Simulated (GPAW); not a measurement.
Set up this calculation in GPAW 26.7.0, as an ASE script.

- Task: optical spectrum
- Functional: PBE
- Potentials or basis: GPAW PAW data sets (gpaw-data 1.2.1)
- Cutoff: 450 eV
- Basis: pw
- k mesh: 6 × 6 × 6
- Occupations: fermi-dirac, width 0.05 eV
- Spin: no spin polarisation
- Eta: 0.1 eV
- Response ecut: 50 eV
- Scissors: 0 eV
- Kernel: RPA
- Maxiter: 150
- Response k mesh: 11 × 11 × 11
- Domega0: 0.05 eV
- Omega2: 10 eV
- Response bands: 66
- Directions: ["x"]
- Intraband: yes

The structure of AlPt3 lies in AlPt3.xyz:

```xyz
4
Lattice="3.9411209226 0.0000000000 0.0000000000 0.0000000000 3.9411209226 0.0000000000 0.0000000000 0.0000000000 3.9411209226" Properties=species:S:1:pos:R:3 pbc="T T T"
Pt     1.9705604613      0.0000000000      1.9705604613
Pt     1.9705604613      1.9705604613      0.0000000000
Pt     0.0000000000      1.9705604613      1.9705604613
Al     0.0000000000      0.0000000000      0.0000000000
```

The cell comes from a database or a generator and needn't be the stable form of this composition.

The input as run:

run.py

```python
from ase.dft.bandgap import bandgap
from ase.io import read, write
from gpaw import GPAW, PW
from gpaw.response.df import DielectricFunction

atoms = read('AlPt3.xyz')

calc = GPAW(mode=PW(450),
            xc='PBE',
            kpts={'size': (6, 6, 6), 'gamma': True},
            occupations={'name': 'fermi-dirac', 'width': 0.05},
            nbands=45,
            convergence={'density': 1e-06},
            maxiter=150,
            txt='gpaw.txt')
atoms.calc = calc
energy = atoms.get_potential_energy()
calc.write('gs.gpw')
write('result.traj', atoms)
print(f'Energy: {energy:.6f} eV')
print('Fermi level:', round(calc.get_fermi_level(), 4), 'eV')
print(f'Gap: {bandgap(calc)[0]:.4f} eV, direct: {bandgap(calc, direct=True)[0]:.4f} eV')

dense = calc.fixed_density(kpts={'size': (11, 11, 11), 'gamma': True},
                           nbands=72, convergence={'bands': 66, 'eigenstates': 1e-7},
                           update_fermi_level=True, txt='dense.txt')
dense.write('dense.gpw', mode='all')

df = DielectricFunction('dense.gpw', frequencies={'type': 'nonlinear', 'domega0': 0.05, 'omega2': 10},
                        eta=0.1, ecut=50, nbands=66, rate='eta', txt='df.txt')
for direction in ['x']:
    df.get_dielectric_function(xc='RPA', direction=direction, filename=f'df_{direction}.csv')
```

Potentials or basis: GPAW PAW data sets (gpaw-data 1.2.1), pw.

Launch:

```sh
$ OMP_NUM_THREADS=1 python run.py
```

Results of the run:

```json
{
 "Band gap on the k mesh": "none (metal or under the smearing width)"
}
```

Caveat: the intraband term hangs on this k mesh; the long-wavelength limit can be off by several per cent where d states take part; independent-particle spectra lack excitons.

Wall time 3.5 min on 1 thread of Arm Neoverse V1 (shared host), peak memory 0.45 GiB.
